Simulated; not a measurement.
ScB2 (P6/mmm)

Computed with an electronic-structure code, DFT r2SCAN, scalar-relativistic, plane waves, PAW.

Cutoff 500 eV; k points 18×18×12 on the computed 3-atom cell (Γ-centred); Gaussian smearing, width 0.10 eV; no spin polarisation.

The structure is relaxed at this level of theory with its symmetry kept. Whether it is the stable form of this composition wasn't checked.

```cif
data_structure
_symmetry_space_group_name_H-M 'P6/mmm'
_symmetry_Int_Tables_number 191
_cell_length_a 3.1428
_cell_length_b 3.1428
_cell_length_c 3.5246
_cell_angle_alpha 90.000
_cell_angle_beta 90.000
_cell_angle_gamma 120.000
_cell_volume 30.15
loop_
_atom_site_label
_atom_site_type_symbol
_atom_site_symmetry_multiplicity
_atom_site_Wyckoff_symbol
_atom_site_fract_x
_atom_site_fract_y
_atom_site_fract_z
_atom_site_occupancy
Sc1 Sc 1 a 0.00000 0.00000 0.00000 1
B1 B 2 d 0.33333 0.66667 0.50000 1
```

Q: Density of states at the Fermi level?

A: 0.84 states/eV per cell.

Q: Löwdin character within 0.5 eV of the Fermi level?

A: Sc 3d 68 %, B 2p 28 %.

Q: Bulk modulus?

A: 195 GPa.

Q: Its pressure derivative?

A: 3.8.

Q: Bader charges (e)?

A: Sc (1 in the cell) 1.60, B (2 in the cell) -0.80.

Wall-clock times with 3 atoms in the input, where recorded: r2SCAN cell relaxation, 47 s; r2SCAN fixed-volume relaxation (7 runs), 49 to 67 s each; r2SCAN single point, 57 s. They ran on one thread of Arm Neoverse V1. This isn't a like-for-like benchmark. The hosts were shared, so the times are rough. The program was a development build.
